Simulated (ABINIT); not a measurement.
# SmSb (Fm-3m) in ABINIT: settings compared, part 2 of 2

ABINIT 10.8.3 (patched build). The steps go on from the part before.

## 3. Single point, LDA, collinear spin, ferromagnetic start (cell relaxed)

The input, run.abi:

```
# Pseudopotentials
pp_dirpath "./"
pseudos "Sm.LDA_PW-JTH.xml, Sb.LDA_PW-JTH.xml"

# Structure
acell 8.3168162832 8.3168162832 8.3168162832
rprim
     0.0000000000     0.7071067812     0.7071067812
     0.7071067812     0.0000000000     0.7071067812
     0.7071067812     0.7071067812     0.0000000000
ntypat 2
znucl 62 51
natom 2
typat 1 2
xred
     0.5000000000     0.5000000000     0.5000000000
     0.0000000000     0.0000000000     0.0000000000
chkprim 0
chksymtnons 0
tolsym 1.0e-6

# Plane-wave basis
ecut 20.0
pawecutdg 40.0

# k points
kptopt 1
ngkpt 5 5 5
nshiftk 1
shiftk 0.0 0.0 0.0

# Exchange and correlation
ixc 7

# Bands and occupations
nband 24
occopt 3
tsmear 0.05 eV

# Spin
nsppol 2
spinat
     0.0000000000     0.0000000000     5.0000000000
     0.0000000000     0.0000000000     0.0000000000

# SCF cycle
nstep 100
tolvrs 1.0e-9

# Output
iomode 3
prtwf 0
prtden 0
prteig 0
prtebands 0
prtvol 2
```

Potentials or basis: JTH PAW LDA v2.0.

Command:

```console
> abinit run.abi > log 2>&1
```

It converged, with:

```yaml
Free_energy: -4492.6080 eV
Pressure: -0.1 GPa
Band_gap_on_the_k_mesh: none (metal or under the smearing width)
Net_moment: 5.39 μB per cell
Site_moments: Sm +5.38; Sb -0.07 μB
Valence_electrons_inside_the_program's_atomic_spheres: Sm 13.45; Sb 12.62
```

Levels at points of the mesh, in eV from the Fermi level:
Spin up:
```csv
k point,band 15,band 16,band 17,band 18,band 19,band 20,band 21,band 22
"(0.00, 0.00, 0.00)",-0.07,-0.07,-0.07,1.77,1.77,1.77,1.86,1.86
```
Spin down:
| k point | band 11 | band 12 | band 13 | band 14 | band 15 | band 16 |
| --- | --- | --- | --- | --- | --- | --- |
| (0.00, 0.00, 0.00) | 0.87 | 0.87 | 0.87 | 2.24 | 2.24 | 2.24 |

Caveat: the magnetic or orbital state may not be the lowest; spin-orbit coupling is left out, which moves the levels of the heavy elements; without U or exact exchange the f levels are misplaced, which can close gaps and shift moments and volumes. The state reached can hang on the start; a lower one may exist.

## 4. Relaxation of cell and atoms, PBEsol, collinear spin, ferromagnetic start

The input, run.abi:

```
pp_dirpath "./"
pseudos "Sm.GGA_PBE-JTH.xml, Sb.GGA_PBE-JTH.xml"

acell 4.4321453045 4.4321453045 4.4321453045 Angstrom
rprim
     0.0000000000     0.7071067812     0.7071067812
     0.7071067812     0.0000000000     0.7071067812
     0.7071067812     0.7071067812     0.0000000000
ntypat 2
znucl 62 51
natom 2
typat 1 2
chkprim 0
chksymtnons 0
tolsym 1.0e-6
xred
            1/2            1/2            1/2
            0.0            0.0            0.0

ecut 20.0
pawecutdg 40.0
pawxcdev 0
ecutsm 0.5

kptopt 1
ngkpt 5 5 5
nshiftk 1
shiftk 0.0 0.0 0.0

ixc -116133

nband 24
occopt 3
tsmear 0.05 eV

nsppol 2
spinat
     0.0000000000     0.0000000000     5.0000000000
     0.0000000000     0.0000000000     0.0000000000

nstep 80
tolvrs 1.0e-10

iomode 3
prteig 0
prtebands 0
prtwf 0
prtden 0

ionmov 2
optcell 2
ntime 50
tolmxf 2.0e-5
dilatmx 1.08
```

Potentials or basis: JTH PAW PBE v2.0.

Command:

```console
> abinit run.abi > log 2>&1
```

The run converged. Its results:

- Free energy: -4480.6744 eV
- Relaxed volume: 31.23 Å³/atom
- Relaxed cell: a = 4.453 Å, b = 4.453 Å, c = 4.453 Å, α = 60.00°, β = 60.00°, γ = 60.00°
- Space group after relaxing (to 0.05 Å): Fm-3m (No. 225)
- Energy gained by relaxing: 1.0 meV/atom
- Ionic steps: 4
- Pressure after relaxing: 0.0 GPa
- Band gap on the k mesh: none (metal or under the smearing width)
- Net moment: 5.37 μB per cell
- Site moments: Sm +5.38; Sb -0.08 μB

The path:
```tsv
step	energy change (eV)	largest force (eV/Å)	pressure (GPa)	volume (Å³)
1	0.0000	0.0000	0.70	61.56
2	-0.0005	0.0000	0.59	61.70
3	-0.0019	0.0000	0.01	62.44
4	-0.0019	0.0000	0.00	62.45
```

Final structure:
```yaml
crystal:
  lattice:
    - [0.00000, 3.14902, 3.14902]
    - [3.14902, 0.00000, 3.14902]
    - [3.14902, 3.14902, 0.00000]
  atoms:
    - { symbol: Sm, position: [0.50000, 0.50000, 0.50000] }
    - { symbol: Sb, position: [0.00000, 0.00000, 0.00000] }
```

Caveat: the magnetic or orbital state may not be the lowest; the PAW data sets were made with another functional, which shifts forces and pressure a little; spin-orbit coupling is left out, which moves the levels of the heavy elements; without U or exact exchange the f levels are misplaced, which can close gaps and shift moments and volumes.

## 5. Single point, PBEsol, collinear spin, ferromagnetic start (cell relaxed)

The input, run.abi:

```
# Pseudopotentials
pp_dirpath "./"
pseudos "Sm.GGA_PBE-JTH.xml, Sb.GGA_PBE-JTH.xml"

# Structure
acell 8.4156812306 8.4156812306 8.4156812306
rprim
     0.0000000000     0.7071067812     0.7071067812
     0.7071067812     0.0000000000     0.7071067812
     0.7071067812     0.7071067812     0.0000000000
ntypat 2
znucl 62 51
natom 2
typat 1 2
xcart
     3.1490199500     3.1490199500     3.1490199500
     0.0000000000     0.0000000000     0.0000000000 Angstrom
chkprim 0
chksymtnons 0
tolsym 1.0e-6

# Plane-wave basis
ecut 20.0
pawecutdg 40.0
pawxcdev 0

# k points
kptopt 1
ngkpt 5 5 5
nshiftk 1
shiftk 0.0 0.0 0.0

# Exchange and correlation
ixc -116133

# Bands and occupations
nband 24
occopt 3
tsmear 0.05 eV

# Spin
nsppol 2
spinat
     0.0000000000     0.0000000000     5.0000000000
     0.0000000000     0.0000000000     0.0000000000

# SCF cycle
nstep 100
tolvrs 1.0e-9

# Output
iomode 3
prtwf 0
prteig 0
prtebands 0
enunit 1
prtden 1
prtvha 1
prtvclmb 1
prtpot 1
```

Potentials or basis: JTH PAW PBE v2.0.

Command:

```console
> abinit run.abi > log 2>&1
```

run.abo:

```text
.Version 10.8.3 of ABINIT
 Symmetries : space group Fm -3 m (#225); Bravais cF (face-center cubic)
================================================================================
 Values of the parameters that define the memory need of the present run
     intxc =       0    ionmov =       0      iscf =      17    lmnmax =      32
     lnmax =       8     mgfft =      36  mpssoang =       4    mqgrid =    3001
     natom =       2  nloc_mem =       2    nspden =       2   nspinor =       1
    nsppol =       2      nsym =      48    n1xccc =       1    ntypat =       2
    occopt =       3   xclevel =       2
       mpw =        1829          nfft =       46656          nkpt =          10
 PAW method is used; the additional fine FFT grid is defined by:
   mgfftf=        48    nfftf =    110592
================================================================================
================================================================================

--------------------------------------------------------------------------------
[... 278 lines left out ...]
- sigma(2 2)=  8.09596190E-02  sigma(3 1)=  0.00000000E+00
- sigma(3 3)=  8.09596190E-02  sigma(2 1)=  0.00000000E+00

== END DATASET(S) ==============================================================
================================================================================

 -outvars: echo values of variables after computation  --------
            acell      8.4156812306E+00  8.4156812306E+00  8.4156812306E+00 Bohr
           etotal     -1.6466176891E+02
            fcart     -0.0000000000E+00 -0.0000000000E+00 -0.0000000000E+00
                      -0.0000000000E+00 -0.0000000000E+00 -0.0000000000E+00
            rprim      0.0000000000E+00  7.0710678120E-01  7.0710678120E-01
                       7.0710678120E-01  0.0000000000E+00  7.0710678120E-01
                       7.0710678120E-01  7.0710678120E-01  0.0000000000E+00
           strten      2.7517615183E-06  2.7517615183E-06  2.7517615183E-06
                       0.0000000000E+00  0.0000000000E+00  0.0000000000E+00
           xangst      3.1490199500E+00  3.1490199500E+00  3.1490199500E+00
                       2.0876027454E-09  2.0876025269E-09  2.0876025269E-09
             xred      5.0000000033E-01  5.0000000033E-01  5.0000000033E-01
                       3.3146857481E-10  3.3146864420E-10  3.3146864420E-10
 Calculation completed.
```

Results:

```yaml
Free_energy: -4480.6750 eV
Pressure: -0.1 GPa
Band_gap_on_the_k_mesh: none (metal or under the smearing width)
Net_moment: 5.37 μB per cell
Site_moments: Sm +5.38; Sb -0.08 μB
Valence_electrons_inside_the_program's_atomic_spheres: Sm 13.42; Sb 12.60
```

Caveat: the magnetic or orbital state may not be the lowest; the PAW data sets were made with another functional, which shifts forces and pressure a little; spin-orbit coupling is left out, which moves the levels of the heavy elements; without U or exact exchange the f levels are misplaced, which can close gaps and shift moments and volumes. The state reached can hang on the start; a lower one may exist.

## 6. Overview

| task | level | potentials or basis | cell | cell freedom (optcell) | optimiser (ionmov) | cutoff smearing ecutsm (Ha) | force stop (Ha/bohr) | gap on the mesh (eV) | pressure (GPa) | moment (μB) | relaxed volume (Å³/atom) |
| --- | --- | --- | --- | --- | --- | --- | --- | --- | --- | --- | --- |
| relaxation of cell and atoms | LDA | JTH PAW LDA v2.0 | relaxed | 2 | 2 | 0.5 | 2e-05 | none | 0.0 | 5.39 | 30.14 |
| single point | LDA | JTH PAW LDA v2.0 | cell relaxed | - | - | - | - | none | -0.1 | 5.39 | - |
| relaxation of cell and atoms | PBEsol | JTH PAW PBE v2.0 | relaxed | 2 | 2 | 0.5 | 2e-05 | none | 0.0 | 5.37 | 31.23 |
| single point | PBEsol | JTH PAW PBE v2.0 | cell relaxed | - | - | - | - | none | -0.1 | 5.37 | - |

Alike in all rows: spin collinear, ferromagnetic start; k mesh 5 × 5 × 5; cutoff (eV) 544; smearing fermi-dirac 0.05 eV.

Caveats: the magnetic or orbital state may not be the lowest; spin-orbit coupling is left out, which moves the levels of the heavy elements; without U or exact exchange the f levels are misplaced, which can close gaps and shift moments and volumes; the PAW data sets were made with another functional, which shifts forces and pressure a little (some runs).

Absolute energies hang on the potentials; compare differences alone.
